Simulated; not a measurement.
Crystal: NiI2.

```
I Ni
1.0
     1.94600    1.12352    6.54467
    -1.94600    1.12352    6.54467
     0.00000   -2.24705    6.54467
I Ni
2 1
Direct
  0.75000 0.75000 0.75000
  0.25000 0.25000 0.25000
  0.00000 0.00000 0.00000
```

Base run:

```yaml
Program: an electronic-structure code
Functional: PBE
Potentials_or_basis: built-in PAW
Cutoff: "420 eV (not typed: the program's choice for these potentials)"
k_mesh: 7 × 7 × 7
Occupations: fermi-dirac, width 0.05 eV
Spin: collinear spin, ferromagnetic start
Starting_moments: "[0.0, 0.0, 1.5] μB"
Fixed_moment: 1.5 μB
```

Its results: pressure -1.1 GPa; site moments I +0.14; Ni +1.08 μB; largest force 0.780 eV/Å.

The run is repeated on the same cell with these changes: fixed moment from 1.5 μB to 1 μB; moments at the start from [0.0, 0.0, 1.5] to [0.0, 0.0, 1.0]. What comes out?

Pressure -1.8 GPa; site moments I +0.07; Ni +0.79 μB; largest force 0.795 eV/Å.

Caveats: the total moment is fixed, so each spin has its own Fermi level; the thresholds are loose for stress.

Run times: of two timed runs behind this (PBE single point; inputs of 3 atoms), the shorter took 8.8 s of wall time and the longer 11 s, on 2 threads of Arm Neoverse V2. The hosts were shared, and the program was a development build.
